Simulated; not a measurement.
**BAs: opening a crack plane**

BAs, F-43m, a = 4.784 Å. The program: r2SCAN, PAW, 500 eV, Γ-centred 8×8×3 mesh on 8 atoms, Gaussian smearing 0.05 eV; no spin polarisation. One cut on (0-10) per cell of 8 atoms is opened rigidly by x, between planes of B and As that stand 1.20 Å apart; y is the energy per area (11.443 Å², 1 eV/Å² = 16.02 J/m²).

```
x (Å) y (J/m²)
 0.00     0.000
 0.25     0.489
 0.50         ?
 0.75     3.026
 1.00     4.173
 1.50     5.471
 2.00     6.136
 3.00     6.528
 4.50     6.633
 6.00     6.641
```

Problem. Fit the universal binding curve y = W[1 − (1 + x/l) e^(−x/l)] to the other rows, give the peak stress, and predict the missing value.

Solution. Least squares gives W = 6.65 J/m² and l = 0.479 Å. The stress dy/dx peaks at x = l with W/(e l) = 51.1 GPa, for rigid faces. At x = 0.50: x/l = 1.044, y = 1.864 J/m². The run gave 1.662 J/m², so the fit is 0.202 J/m² too high, 3 % of the span of the series, against an rms of 0.065 J/m² on the fitted rows. One length l has to serve both the bottom of the well and the tail, and here they ask for different ones. The records add, with no proof that it causes the miss: the gap is closed there and open in the run one row up.

Timing: 11 of the runs behind this (r2SCAN single point; inputs of 8 atoms) took 18 to 40 s of wall time each (median 35 s), on 2 threads of Arm Neoverse V2. Launch command: `dft run input.yaml --threads 2 --pin off --max-ram 5120MiB --backend cpu --events-out ev --progress --plain --runs-dir out`. The hosts were shared, and the program was a development build.
